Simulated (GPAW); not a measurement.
Here is a GPAW 26.7.0 calculation.

The input run.py:

```python
from ase import Atoms
from ase.filters import FrechetCellFilter
from ase.io import write
from ase.optimize import BFGS
from ase.units import GPa
from gpaw import GPAW, PW, setup_paths

setup_paths.insert(0, '.')

atoms = Atoms(['Mo', 'S', 'S'],
              cell=[[3.2274645616, 0.0, 0.0],
                    [-1.6137322808, 2.7950663001, 0.0],
                    [0.0, 0.0, 6.31247342]],
              scaled_positions=[[0.0, 0.0, 0.5],
                                [0.6666666667, 0.3333333333, 0.74468068],
                                [0.3333333333, 0.6666666667, 0.25531932]],
              pbc=True)

calc = GPAW(mode=PW(600),
            xc='PBEsol',
            kpts={'size': (7, 7, 3), 'gamma': True},
            occupations={'name': 'fermi-dirac', 'width': 0.05},
            nbands=25,
            convergence={'density': 1e-05, 'forces': 0.0001},
            maxiter=150,
            txt='gpaw.txt')
atoms.calc = calc
opt = BFGS(FrechetCellFilter(atoms, scalar_pressure=5 * GPa), trajectory='relax.traj', logfile='-')
done = opt.run(fmax=0.02, steps=60)
calc.write('gs.gpw')
write('result.traj', atoms)
print('Converged:', done)
print('Cell:', atoms.cell.cellpar().round(4))
print('Volume:', round(atoms.get_volume(), 4))
print(atoms.get_scaled_positions().round(5))
```

Potentials or basis: PAW data sets generated in the run's folder for this functional, pw.

Command:

```console
$ gpaw-setup -f PBEsol Mo S
$ OMP_NUM_THREADS=1 python run.py
```

Problem. Predict the relaxed volume.

Solution. 15.68 Å³/atom.

Problem. Predict the space group after relaxing (to 0.05 Å).

Solution. P-3m1 (No. 164).

Problem. Predict the band gap on the k mesh.

Solution. None (metal or under the smearing width).

Step by step:
```tsv
step	energy change (eV)	largest force (eV/Å)	pressure (GPa)	volume (Å³)
1	0.0000	0.0015	-3.31	56.94
2	-0.0131	0.2081	-1.49	56.15
3	0.0053	0.9089	5.75	53.00
4	0.0050	0.8673	6.43	52.23
5	0.0147	0.2448	5.98	49.64
6	0.0122	0.0758	5.04	49.59
7	0.0033	0.0473	3.90	49.74
8	-0.0013	0.1961	2.79	49.62
9	-0.0010	0.3789	1.66	49.04
10	0.0076	0.4281	1.79	48.09
11	0.0530	0.3081	2.97	46.62
12	0.0117	0.1704	3.58	47.36
13	0.0167	0.0777	4.43	47.14
14	0.0193	0.0006	5.00	47.05
```

Caveat: the real-space grid changes only in steps as the cell moves; the volume moved by over 15 % at a fixed basis, so the end points are rough; this functional lacks dispersion, which binds the layers, so the pressure and a relaxed spacing across them are unreliable.

Run time: the PBEsol cell relaxation behind this (3 atoms in its input) needed 4.2 min of wall time on one thread of Arm Neoverse V1. The host was shared with other jobs, which can slow a run.
